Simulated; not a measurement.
GaAs: consecutive steps of a trajectory

Computed with an electronic-structure code, DFT PBE, scalar-relativistic, plane waves, PAW. Cutoff 420 eV, shifted (0.5, 0.5, 0.5 steps) 2×2×2 k-points, Fermi–Dirac smearing of 0.05 eV. The mesh is coarse. No spin polarisation.

24 atoms, starting at 1.00 times the perfect crystal's volume (space group Imm2); Langevin thermostat at 300 K (friction 0.02 fs⁻¹), fixed cell; 90 steps of 3 fs. The run is short and not equilibrated.

Positions in Å, velocities in 0.01 Å/fs, forces in eV/Å; dE is the potential energy from the first frame shown.

```xyz
24
Lattice="-5.1600 -5.1575 -2.9005 -5.1600 5.1575 -2.9005 0.0000 0.0000 -8.7014" Properties=species:S:1:pos:R:3:v100:R:3:forces:R:3 pbc="T T T" time_fs=90.00 dE_eV=0.0000 T_K=261
Ga   -5.1878    2.6020   -8.1710    0.1589    0.2238   -0.1234    0.2077    0.0116   -0.4852
Ga   -2.6020    0.0731   -6.6571   -0.2834   -0.2372   -0.0390    0.2643    0.1573   -0.0136
Ga   -5.1629    2.6717   -5.4759    0.0124    0.1323    0.0838    0.0108   -0.3058    0.1761
Ga   -7.9084    0.0431   -9.8175   -0.3012    0.0863    0.2298    0.3944    0.0517   -0.1227
Ga   -2.5034   -0.1244   -3.7757    0.4090   -0.1797   -0.0491   -0.1446    0.1630   -0.2168
Ga   -5.1816   -2.5153   -8.1763   -0.2912   -0.0326   -0.4043    0.0959   -0.3451    0.0680
Ga   -5.0524    2.4444  -11.1834    0.0849   -0.3539    0.1246   -0.2742   -0.2904    0.0790
Ga   -7.6542    0.0171   -6.7842   -0.0780   -0.0759    0.0410   -0.3888   -0.2005   -0.0957
Ga   -2.5536    0.1406   -9.6056    0.1486    0.2870   -0.1760   -0.2829   -0.1906   -0.0908
Ga   -5.1952   -2.5271   -5.2303   -0.1262    0.1865    0.3147   -0.0387   -0.1748   -0.1615
Ga   -7.6000    0.0380  -12.6673    0.2086    0.0541    0.1308   -0.3826    0.5605    0.2269
Ga   -5.0496   -2.5915  -11.1298   -0.1897   -0.0713   -0.1101   -0.0556   -0.3045    0.2065
As   -2.6422    2.6374   -7.5304    0.1981    0.1650    0.0879    0.4795   -0.2619   -0.0203
As   -0.0315    0.1556   -6.0077   -0.0336   -0.0883   -0.0496    0.2477   -0.1925   -0.2749
As   -2.6750    2.6815   -4.7030    0.2294   -0.2079   -0.0515    0.2739   -0.1418    0.3989
As   -5.1446   -0.0758   -8.8490   -0.0100   -0.1420    0.3225    0.1552    0.3749   -0.5671
As    0.0072    0.0503   -3.1058    0.0787    0.0232   -0.1116   -0.1165    0.3038    0.2155
As   -2.5143   -2.4883   -7.3333    0.2171    0.1353    0.2625    0.0582   -0.2275   -0.5108
As   -2.6181    2.7769   -1.6194    0.1954   -0.1461   -0.0538   -0.0021   -0.7533   -0.2166
As   -5.1297   -0.0477   -6.1018    0.0915    0.0726    0.0689    0.0192    0.1749    0.2285
As   -0.0551   -0.2333   -0.2665   -0.0260   -0.0654   -0.1877    0.2794    0.6646    0.0880
As   -2.5059   -2.6989   -4.6898    0.2902    0.0451    0.0621   -0.4622    0.2581    0.2312
As   -5.1077   -0.1530   -3.3074    0.1600   -0.1608    0.0644    0.1100    0.6335    0.4985
As   -2.4409   -2.6214   -1.7400   -0.1387    0.0972   -0.1035   -0.4481    0.0349    0.3589
24
Lattice="-5.1600 -5.1575 -2.9005 -5.1600 5.1575 -2.9005 0.0000 0.0000 -8.7014" Properties=species:S:1:pos:R:3:v100:R:3:forces:R:3 pbc="T T T" time_fs=93.00 dE_eV=0.0243 T_K=286
Ga   -5.1848    2.6079   -8.1738    0.0420    0.1665   -0.0679    0.2317   -0.0006   -0.4810
Ga   -2.6099    0.0659   -6.6563   -0.2484   -0.2431    0.0906    0.2906    0.1950   -0.0280
Ga   -5.1621    2.6744   -5.4730    0.0412    0.0470    0.1112    0.0106   -0.3119    0.1795
Ga   -7.9170    0.0456   -9.8114   -0.2726    0.0844    0.1768    0.4378    0.0572   -0.1530
Ga   -2.4914   -0.1305   -3.7762    0.3889   -0.2219    0.0208   -0.1927    0.1702   -0.2195
Ga   -5.1901   -2.5164   -8.1887   -0.2758   -0.0356   -0.4259    0.1293   -0.3741    0.0886
Ga   -5.0489    2.4350  -11.1800    0.1454   -0.2712    0.0999   -0.2862   -0.2517    0.0757
Ga   -7.6583    0.0132   -6.7834   -0.1948   -0.1837    0.0116   -0.3774   -0.1895   -0.0866
Ga   -2.5507    0.1499   -9.6095    0.0431    0.3298   -0.0879   -0.3107   -0.2167   -0.0735
Ga   -5.1978   -2.5205   -5.2209   -0.0427    0.2509    0.3137   -0.0030   -0.1948   -0.2022
Ga   -7.5934    0.0378  -12.6627    0.2324   -0.0643    0.1701   -0.3926    0.5603    0.2208
Ga   -5.0561   -2.5927  -11.1334   -0.2384   -0.0048   -0.1337   -0.0329   -0.3248    0.2273
As   -2.6346    2.6422   -7.5276    0.3089    0.1511    0.0995    0.4552   -0.2912   -0.0207
As   -0.0345    0.1514   -6.0099   -0.1668   -0.1940   -0.0957    0.2630   -0.1766   -0.2888
As   -2.6670    2.6750   -4.7062    0.2996   -0.2267   -0.1607    0.2430   -0.1378    0.4159
As   -5.1451   -0.0793   -8.8404   -0.0193   -0.0871    0.2550    0.1822    0.4239   -0.5881
As    0.0103    0.0517   -3.1083    0.1265    0.0659   -0.0594   -0.1289    0.3204    0.2520
As   -2.5089   -2.4843   -7.3252    0.1420    0.1276    0.2778    0.0467   -0.2706   -0.5555
As   -2.6115    2.7718   -1.6196    0.2439   -0.1946    0.0347   -0.0433   -0.7143   -0.2164
As   -5.1275   -0.0457   -6.1001    0.0551    0.0588    0.0439   -0.0097    0.1707    0.2333
As   -0.0572   -0.2352   -0.2711   -0.1131   -0.0596   -0.1178    0.3051    0.6329    0.1109
As   -2.4960   -2.6974   -4.6879    0.3631    0.0544    0.0590   -0.4993    0.2394    0.2424
As   -5.1030   -0.1590   -3.3047    0.1544   -0.2376    0.1130    0.1206    0.6622    0.4920
As   -2.4454   -2.6190   -1.7440   -0.1598    0.0622   -0.1643   -0.4393    0.0224    0.3749
24
Lattice="-5.1600 -5.1575 -2.9005 -5.1600 5.1575 -2.9005 0.0000 0.0000 -8.7014" Properties=species:S:1:pos:R:3:v100:R:3:forces:R:3 pbc="T T T" time_fs=96.00 dE_eV=0.0486 T_K=293
Ga   -5.1838    2.6139   -8.1771    0.0265    0.2341   -0.1455    0.2745   -0.0124   -0.4768
Ga   -2.6165    0.0593   -6.6525   -0.1851   -0.1968    0.1637    0.3090    0.2307   -0.0462
Ga   -5.1629    2.6750   -5.4698   -0.0892   -0.0064    0.1038    0.0184   -0.3052    0.1793
Ga   -7.9249    0.0473   -9.8059   -0.2536    0.0240    0.1849    0.4817    0.0654   -0.1805
Ga   -2.4789   -0.1356   -3.7758    0.4455   -0.1216    0.0049   -0.2430    0.1785   -0.2196
Ga   -5.1985   -2.5177   -8.2009   -0.2883   -0.0550   -0.3848    0.1626   -0.3942    0.1040
Ga   -5.0460    2.4261  -11.1773    0.0501   -0.3272    0.0783   -0.2893   -0.2124    0.0755
Ga   -7.6637    0.0087   -6.7833   -0.1619   -0.1145   -0.0082   -0.3643   -0.1753   -0.0738
Ga   -2.5492    0.1589   -9.6114    0.0571    0.2724   -0.0380   -0.3400   -0.2461   -0.0572
Ga   -5.1990   -2.5127   -5.2112   -0.0390    0.2665    0.3321    0.0311   -0.2130   -0.2430
Ga   -7.5881    0.0373  -12.6570    0.1179    0.0278    0.2146   -0.3994    0.5516    0.2060
Ga   -5.0620   -2.5938  -11.1369   -0.1594   -0.0700   -0.0952   -0.0116   -0.3503    0.2487
As   -2.6253    2.6473   -7.5251    0.3080    0.1910    0.0681    0.4169   -0.3231   -0.0216
As   -0.0386    0.1465   -6.0123   -0.1053   -0.1305   -0.0642    0.2874   -0.1598   -0.2998
As   -2.6580    2.6684   -4.7106    0.2994   -0.2132   -0.1307    0.2024   -0.1348    0.4376
As   -5.1462   -0.0809   -8.8332   -0.0517   -0.0212    0.2206    0.2078    0.4638   -0.5991
As    0.0143    0.0554   -3.1098    0.1413    0.1828   -0.0403   -0.1459    0.3205    0.2910
As   -2.5049   -2.4804   -7.3167    0.1252    0.1319    0.2853    0.0400   -0.3115   -0.5985
As   -2.6028    2.7635   -1.6183    0.3330   -0.3533    0.0550   -0.0956   -0.6593   -0.2234
As   -5.1253   -0.0436   -6.1001    0.0935    0.0864   -0.0401   -0.0403    0.1649    0.2402
As   -0.0618   -0.2365   -0.2755   -0.1910   -0.0305   -0.1723    0.3405    0.6003    0.1337
As   -2.4856   -2.6948   -4.6854    0.3322    0.1191    0.1085   -0.5491    0.2155    0.2567
As   -5.0990   -0.1658   -3.2998    0.1125   -0.2122    0.2142    0.1333    0.6948    0.4736
As   -2.4513   -2.6169   -1.7476   -0.2305    0.0734   -0.0749   -0.4274    0.0113    0.3932
24
Lattice="-5.1600 -5.1575 -2.9005 -5.1600 5.1575 -2.9005 0.0000 0.0000 -8.7014" Properties=species:S:1:pos:R:3:v100:R:3:forces:R:3 pbc="T T T" time_fs=99.00 dE_eV=0.0670 T_K=281
Ga   -5.1829    2.6216   -8.1801    0.0349    0.2744   -0.0600    0.3196   -0.0286   -0.4739
Ga   -2.6207    0.0533   -6.6479   -0.0979   -0.2030    0.1436    0.3237    0.2580   -0.0656
Ga   -5.1660    2.6730   -5.4663   -0.1209   -0.1253    0.1271    0.0407   -0.2866    0.1741
Ga   -7.9312    0.0481   -9.8014   -0.1630    0.0310    0.1201    0.5287    0.0707   -0.2032
Ga   -2.4646   -0.1384   -3.7743    0.5032   -0.0611    0.0935   -0.3065    0.1851   -0.2226
Ga   -5.2056   -2.5200   -8.2115   -0.1796   -0.1001   -0.3229    0.1914   -0.3946    0.1129
Ga   -5.0446    2.4173  -11.1757    0.0446   -0.2574    0.0285   -0.2828   -0.1699    0.0799
Ga   -7.6685    0.0048   -6.7835   -0.1583   -0.1471   -0.0035   -0.3489   -0.1602   -0.0630
Ga   -2.5487    0.1670   -9.6126   -0.0259    0.2652   -0.0384   -0.3723   -0.2762   -0.0383
Ga   -5.2003   -2.5055   -5.2018   -0.0447    0.2170    0.2896    0.0669   -0.2195   -0.2807
Ga   -7.5851    0.0378  -12.6520    0.0815    0.0083    0.1190   -0.3946    0.5243    0.1889
Ga   -5.0658   -2.5973  -11.1403   -0.0918   -0.1633   -0.1356    0.0020   -0.3733    0.2670
As   -2.6164    2.6512   -7.5225    0.2822    0.0659    0.1039    0.3785   -0.3466   -0.0230
As   -0.0412    0.1425   -6.0133   -0.0679   -0.1380   -0.0089    0.3098   -0.1485   -0.3144
As   -2.6488    2.6616   -4.7140    0.3158   -0.2381   -0.0983    0.1549   -0.1326    0.4575
As   -5.1496   -0.0811   -8.8264   -0.1779    0.0120    0.2319    0.2334    0.4919   -0.6035
As    0.0190    0.0615   -3.1113    0.1679    0.2273   -0.0532   -0.1569    0.3018    0.3337
As   -2.5024   -2.4779   -7.3108    0.0426    0.0327    0.1063    0.0381   -0.3416   -0.6269
As   -2.5928    2.7525   -1.6163    0.3362   -0.3827    0.0765   -0.1567   -0.5853   -0.2301
As   -5.1219   -0.0414   -6.1013    0.1302    0.0592   -0.0417   -0.0736    0.1540    0.2526
As   -0.0669   -0.2368   -0.2818   -0.1473    0.0103   -0.2476    0.3792    0.5648    0.1605
As   -2.4753   -2.6901   -4.6823    0.3538    0.1965    0.0972   -0.6005    0.1882    0.2656
As   -5.0952   -0.1726   -3.2912    0.1389   -0.2411    0.3597    0.1412    0.7196    0.4414
As   -2.4573   -2.6140   -1.7497   -0.1723    0.1242   -0.0667   -0.4152    0.0054    0.4110
24
Lattice="-5.1600 -5.1575 -2.9005 -5.1600 5.1575 -2.9005 0.0000 0.0000 -8.7014" Properties=species:S:1:pos:R:3:v100:R:3:forces:R:3 pbc="T T T" time_fs=102.00 dE_eV=0.0859 T_K=283
Ga   -5.1812    2.6295   -8.1820    0.0814    0.2528   -0.0618    0.3594   -0.0439   -0.4706
Ga   -2.6245    0.0460   -6.6423   -0.1522   -0.2779    0.2281    0.3450    0.2847   -0.0833
Ga   -5.1701    2.6684   -5.4611   -0.1526   -0.1811    0.2151    0.0730   -0.2550    0.1630
Ga   -7.9353    0.0500   -9.7982   -0.1112    0.0952    0.0895    0.5704    0.0668   -0.2222
Ga   -2.4494   -0.1397   -3.7710    0.5083   -0.0299    0.1293   -0.3757    0.1893   -0.2299
Ga   -5.2095   -2.5211   -8.2207   -0.0794    0.0319   -0.2921    0.2145   -0.3961    0.1198
Ga   -5.0436    2.4087  -11.1750    0.0178   -0.3127    0.0175   -0.2717   -0.1256    0.0884
Ga   -7.6741    0.0000   -6.7819   -0.2156   -0.1705    0.1136   -0.3307   -0.1384   -0.0602
Ga   -2.5503    0.1753   -9.6133   -0.0773    0.2883   -0.0121   -0.3967   -0.3090   -0.0173
Ga   -5.2012   -2.4990   -5.1922   -0.0167    0.2129    0.3497    0.1011   -0.2204   -0.3178
Ga   -7.5816    0.0382  -12.6500    0.1578    0.0152    0.0131   -0.3836    0.4984    0.1809
Ga   -5.0678   -2.6019  -11.1433   -0.0387   -0.1467   -0.0586    0.0100   -0.3990    0.2858
As   -2.6084    2.6535   -7.5201    0.2521    0.0895    0.0589    0.3429   -0.3604   -0.0188
As   -0.0425    0.1396   -6.0147   -0.0190   -0.0569   -0.0802    0.3235   -0.1383   -0.3290
As   -2.6399    2.6557   -4.7175    0.2778   -0.1603   -0.1372    0.1113   -0.1338    0.4736
As   -5.1548   -0.0804   -8.8209   -0.1656    0.0313    0.1372    0.2571    0.5174   -0.6014
As    0.0233    0.0682   -3.1137    0.1182    0.2186   -0.1071   -0.1542    0.2724    0.3769
As   -2.5019   -2.4765   -7.3086   -0.0063    0.0632    0.0462    0.0399   -0.3631   -0.6428
As   -2.5823    2.7420   -1.6135    0.3572   -0.3123    0.1118   -0.2205   -0.5149   -0.2418
As   -5.1177   -0.0379   -6.1014    0.1524    0.1704    0.0364   -0.1126    0.1344    0.2624
As   -0.0716   -0.2374   -0.2886   -0.1689   -0.0493   -0.2083    0.4098    0.5322    0.1853
As   -2.4657   -2.6846   -4.6796    0.2875    0.1694    0.0856   -0.6449    0.1544    0.2709
As   -5.0905   -0.1790   -3.2787    0.1788   -0.1857    0.4703    0.1428    0.7418    0.3988
As   -2.4617   -2.6120   -1.7518   -0.1188    0.0051   -0.0732   -0.4101    0.0060    0.4293
24
Lattice="-5.1600 -5.1575 -2.9005 -5.1600 5.1575 -2.9005 0.0000 0.0000 -8.7014" Properties=species:S:1:pos:R:3:v100:R:3:forces:R:3 pbc="T T T" time_fs=105.00 dE_eV=0.1091 T_K=274
Ga   -5.1797    2.6369   -8.1849    0.0182    0.2400   -0.1310    0.3925   -0.0562   -0.4610
Ga   -2.6303    0.0373   -6.6360   -0.2382   -0.3043    0.1885    0.3874    0.3191   -0.0996
Ga   -5.1742    2.6640   -5.4546   -0.1193   -0.1128    0.2232    0.0969   -0.2183    0.1457
Ga   -7.9382    0.0537   -9.7936   -0.0760    0.1494    0.2169    0.6042    0.0532   -0.2399
Ga   -2.4354   -0.1402   -3.7667    0.4224   -0.0003    0.1531   -0.4428    0.1914   -0.2402
Ga   -5.2124   -2.5199   -8.2281   -0.1145    0.0483   -0.1970    0.2352   -0.4009    0.1280
Ga   -5.0428    2.3995  -11.1744    0.0365   -0.2983    0.0255   -0.2581   -0.0805    0.1001
Ga   -7.6808   -0.0047   -6.7785   -0.2320   -0.1422    0.1117   -0.3101   -0.1157   -0.0603
Ga   -2.5509    0.1829   -9.6135    0.0363    0.2162    0.0038   -0.4149   -0.3418    0.0031
Ga   -5.2041   -2.4917   -5.1828   -0.1728    0.2732    0.2790    0.1416   -0.2244   -0.3568
Ga   -7.5766    0.0391  -12.6482    0.1693    0.0427    0.1034   -0.3781    0.4690    0.1773
Ga   -5.0703   -2.6052  -11.1448   -0.1324   -0.0762   -0.0439    0.0188   -0.4316    0.3051
As   -2.6004    2.6559   -7.5187    0.2835    0.0707    0.0298    0.3042   -0.3678   -0.0079
As   -0.0427    0.1389   -6.0161    0.0122    0.0148   -0.0163    0.3266   -0.1318   -0.3413
As   -2.6323    2.6515   -4.7226    0.2230   -0.1190   -0.2008    0.0779   -0.1374    0.4918
As   -5.1595   -0.0786   -8.8179   -0.1494    0.0924    0.0663    0.2799    0.5405   -0.5904
As    0.0259    0.0747   -3.1172    0.0549    0.2089   -0.1264   -0.1384    0.2455    0.4188
As   -2.5018   -2.4745   -7.3071    0.0120    0.0683    0.0499    0.0411   -0.3869   -0.6565
As   -2.5715    2.7321   -1.6104    0.3632   -0.3491    0.0965   -0.2898   -0.4440   -0.2560
As   -5.1121   -0.0321   -6.1003    0.2199    0.2204    0.0366   -0.1724    0.1100    0.2689
As   -0.0756   -0.2396   -0.2921   -0.0930   -0.0986   -0.0211    0.4333    0.5055    0.2015
As   -2.4579   -2.6792   -4.6773    0.2322    0.1918    0.0662   -0.6804    0.1222    0.2792
As   -5.0857   -0.1850   -3.2643    0.1351   -0.2158    0.4902    0.1454    0.7685    0.3514
As   -2.4666   -2.6113   -1.7526   -0.2104    0.0465    0.0237   -0.4001    0.0121    0.4391
```

Q: What is the next frame? The thermostat's random kicks make it one of many possible.

A:
```xyz
24
Lattice="-5.1600 -5.1575 -2.9005 -5.1600 5.1575 -2.9005 0.0000 0.0000 -8.7014" Properties=species:S:1:pos:R:3:v100:R:3:forces:R:3 pbc="T T T" time_fs=108.00 dE_eV=0.1288 T_K=226
Ga   -5.1779    2.6434   -8.1886    0.1013    0.1945   -0.1162    0.4172   -0.0654   -0.4451
Ga   -2.6353    0.0277   -6.6298   -0.0927   -0.3341    0.2268    0.4314    0.3515   -0.1166
Ga   -5.1780    2.6601   -5.4464   -0.1314   -0.1451    0.3229    0.1094   -0.1777    0.1220
Ga   -7.9410    0.0579   -9.7881   -0.1118    0.1333    0.1510    0.6360    0.0327   -0.2566
Ga   -2.4248   -0.1408   -3.7632    0.2884   -0.0439    0.0835   -0.4959    0.1914   -0.2503
Ga   -5.2152   -2.5194   -8.2339   -0.0746   -0.0156   -0.1939    0.2540   -0.3950    0.1335
Ga   -5.0431    2.3912  -11.1729   -0.0568   -0.2548    0.0742   -0.2440   -0.0396    0.1122
Ga   -7.6863   -0.0081   -6.7769   -0.1316   -0.0894   -0.0100   -0.2917   -0.1018   -0.0549
Ga   -2.5512    0.1897   -9.6142   -0.0572    0.2368   -0.0508   -0.4239   -0.3796    0.0281
Ga   -5.2082   -2.4844   -5.1747   -0.1002    0.2134    0.2608    0.1827   -0.2241   -0.3920
Ga   -7.5730    0.0408  -12.6458    0.0728    0.0720    0.0567   -0.3732    0.4269    0.1698
Ga   -5.0724   -2.6080  -11.1457   -0.0049   -0.1088   -0.0149    0.0257   -0.4571    0.3198
As   -2.5921    2.6578   -7.5171    0.2697    0.0536    0.0783    0.2636   -0.3668    0.0016
As   -0.0429    0.1392   -6.0181   -0.0315    0.0057   -0.1173    0.3285   -0.1322   -0.3488
As   -2.6265    2.6492   -4.7291    0.1665   -0.0353   -0.2327    0.0541   -0.1406    0.5142
As   -5.1644   -0.0759   -8.8152   -0.1743    0.0866    0.1121    0.3008    0.5529   -0.5780
As    0.0271    0.0828   -3.1208    0.0297    0.3338   -0.1111   -0.1253    0.2114    0.4557
As   -2.5023   -2.4734   -7.3077   -0.0454    0.0040   -0.0887    0.0428   -0.4066   -0.6643
As   -2.5619    2.7206   -1.6069    0.2769   -0.4142    0.1370   -0.3535   -0.3569   -0.2704
As   -5.1059   -0.0246   -6.0994    0.1897    0.2732    0.0226   -0.2386    0.0812    0.2763
As   -0.0770   -0.2416   -0.2934   -0.0009   -0.0355   -0.0684    0.4432    0.4832    0.2097
As   -2.4516   -2.6750   -4.6758    0.1852    0.0871    0.0354   -0.7052    0.1023    0.2854
As   -5.0812   -0.1896   -3.2517    0.1705   -0.0907    0.3502    0.1444    0.7866    0.3100
As   -2.4723   -2.6103   -1.7504   -0.1702    0.0195    0.1172   -0.3825    0.0231    0.4386
```

Cost: 1 run of about 62 core-minutes (earlier runs that led there not counted), on Intel Xeon Processor @ 2.70GHz (shared hosts).